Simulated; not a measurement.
Runs of the program on LaTe2. It takes space group P4/nmm (No. 129, tetragonal). Conventional cell: a = 4.556 Å, b = 4.556 Å, c = 9.176 Å, α = 90.00°, β = 90.00°, γ = 90.00°. Around La (site symmetry 4mm) lie 9 Te at 3.32 to 3.40 Å. Around Te (site symmetry 4mm) lie 5 La at 3.32 to 3.33 Å. Te (site symmetry -4m2) has 4 Te at 3.22 Å and 4 La at 3.40 Å as nearest neighbours.

```csv
task,level,cell,smearing,points for each segment of the path,gap on the mesh (eV),pressure (GPa),relaxed volume (Å³/atom),largest force (eV/Å)
band structure,LDA,as given,fermi-dirac 0.05 eV,14,none,-3.2,-,0.12
single point,PBE,as given,gaussian 0.011 eV,-,none,0.9,-,0.14
band structure,PBE,as given,fermi-dirac 0.05 eV,14,none,0.9,-,0.14
relaxation of cell and atoms,LDA,relaxed,fermi-dirac 0.05 eV,-,-,0.0,29.99,-
relaxation of cell and atoms,PBEsol,relaxed,fermi-dirac 0.05 eV,-,none,0.0,(a),-
```

Alike in all rows: potentials or basis built-in PAW; no spin polarisation; k mesh 6 × 6 × 3; cutoff (eV) 420.

Question: Fill in the values left out.

Answer: (a) 30.68.

Caveats: the PAW data sets come from PBE, with cores solved anew for the run's functional, which leaves a small shift of forces and pressure (some runs); spin-orbit coupling is left out, which moves the levels of the heavy elements (some runs); the plane-wave basis is chosen anew once the cell has moved, so the energies of steps on either side of that aren't comparable (some runs).

A k mesh can miss the band edges, and the runs leave out spin-orbit coupling on La, Te.

A gap of «none» marks a metal or a gap under the smearing width.

Wall times with 6 atoms in the input: PBE single point, 1.9 s; PBE band structure, 5.7 s; LDA band structure, 5.8 s; LDA cell relaxation, 8.4 s; PBEsol cell relaxation, 10 s. They ran on 2 threads of AMD EPYC 9R05 (Zen 5). Launch command: `dft run input.yaml --threads 2 --pin off --max-ram 5632MiB --backend cpu --events-out ev --progress --plain --runs-dir out`. Each time covers all that its run computed. The hosts were shared, and the program was a development build.
